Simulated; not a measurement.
**CrPdO$_{2}$ (R-3m): electronic heat capacity from the density of states**

All numbers below come from DFT PBE, scalar-relativistic, plane waves, PAW.

Cutoff 420 eV; k points 18×18×18 on the computed 4-atom cell (Γ-centred); Gaussian smearing, width 0.10 eV; collinear spin from starting moments 2.56 0 0 0 μB.

Relaxed cell: R-3m, a = 2.971 Å, b = 2.971 Å, c = 18.117 Å, α = 90.00°, β = 90.00°, γ = 120.00°, 4 atoms in the primitive cell. Whether it is the stable form of this composition wasn't checked.

The density of states at the Fermi level is 0.712 states/eV in the cell of 4 atoms (1 formula unit; both spins, tetrahedra on a 27×27×27 mesh). The run ends with a moment of 2.90 μB a cell (largest on a site 2.33 μB), and the figure is for this state; a paramagnetic sample can have a quite different one. Another magnetic order, if the compound takes it, can change N(E_F) and the shape of the cell a good deal, and may open a gap, where γ is close to zero.

**Question.** What Sommerfeld coefficient does this give?

**Answer.** Per formula unit N(E_F) = 0.712 states/eV. γ = (π²/3) k_B² N(E_F) N_A = 2.357 mJ/(mol K²) per state/eV, so γ = 1.7 mJ/(mol K²), a mole of formula units. This is the bare band result: a measured γ of the same phase and magnetic order is as a rule larger by a factor 1 + λ from phonons and spin fluctuations. N(E_F) at one energy is sensitive to the mesh where the density of states has sharp peaks.

The cell holds one magnetic atom, so it can only be ferromagnetic; an antiferromagnetic order may lie lower.

Only this magnetic start was tried.

Cost: 1 run of about 6 core-minutes, on AMD EPYC 7R43 (Zen 3) (shared hosts).